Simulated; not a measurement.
Computed with an electronic-structure code, not measured. Plane-wave DFT: an element X is put into a periodic supercell of the crystal below and the atoms relax. X is one of the candidates, and is told by the neutral defect's formation energy over the elements (uncorrected), its moments where the run had spin, and its relaxed neighbours, eight at most.

```
cell
1.0
    -2.0952    2.0952    7.0121
     2.0952   -2.0952    7.0121
     2.0952    2.0952   -7.0121
La Ni Si
2 2 2
Direct
  0.5019 0.5019 0.0000
  0.2519 0.7519 0.5000
  0.6627 0.1627 0.5000
  0.9127 0.9127 0.0000
  0.0817 0.0817 0.0000
  0.8317 0.3317 0.5000
```

- host atoms in supercell: 24
- functional: PBE
- wave cutoff: 420 eV
- k mesh: 3, 3, 3
- k shift: 0, 0, 0 mesh steps
- gaussian smearing: 0.05 eV
- start displacement: 0 angstrom
- electrons started on: no chosen atoms
- candidate elements: C, P, S, Cl, Br, Zr
- found formation energy: 0.493 eV
- found largest move from host sites: 0.175 angstrom

```csv
supercell vector,supercell times a (host cell vectors),supercell times b (host cell vectors),supercell times c (host cell vectors)
A,0,1,0
B,2,0,2
C,0,-2,-2
```

```tsv
change element	change kind	change place a (host cell vectors)	change place b (host cell vectors)	change place c (host cell vectors)
X	on La	0.5019	-0.4981	0
```

```json
{"found neighbour element": "Si", "found neighbour distance (angstrom)": "3.001"}
{"found neighbour element": "Si", "found neighbour distance (angstrom)": "3.002"}
{"found neighbour element": "Ni", "found neighbour distance (angstrom)": "3.012"}
{"found neighbour element": "Si", "found neighbour distance (angstrom)": "3.012"}
{"found neighbour element": "Ni", "found neighbour distance (angstrom)": "3.015"}
{"found neighbour element": "Si", "found neighbour distance (angstrom)": "3.015"}
{"found neighbour element": "Si", "found neighbour distance (angstrom)": "3.016"}
{"found neighbour element": "Si", "found neighbour distance (angstrom)": "3.027"}
```

Problem. Which element is X?

Solution. Zr.

Caveats: a metal with Cr, Mn, Fe, Co or Ni was run without spin, and may be magnetic; the supercell is small.

Wall times: PBE single point (24 atoms), 14 s; PBE cell relaxation (6 atoms), 28 s; PBE relaxation (24 atoms), 2.3 min. They ran on 8 threads of Arm Neoverse V2. Launch command: `dft run input.yaml --threads 8 --pin off --max-ram 14336MiB --backend cpu --events-out ev --progress --plain --runs-dir out`. The times give a sense of scale, and aren't a controlled comparison. The machines were shared, so the times are rough. The program was a development build.
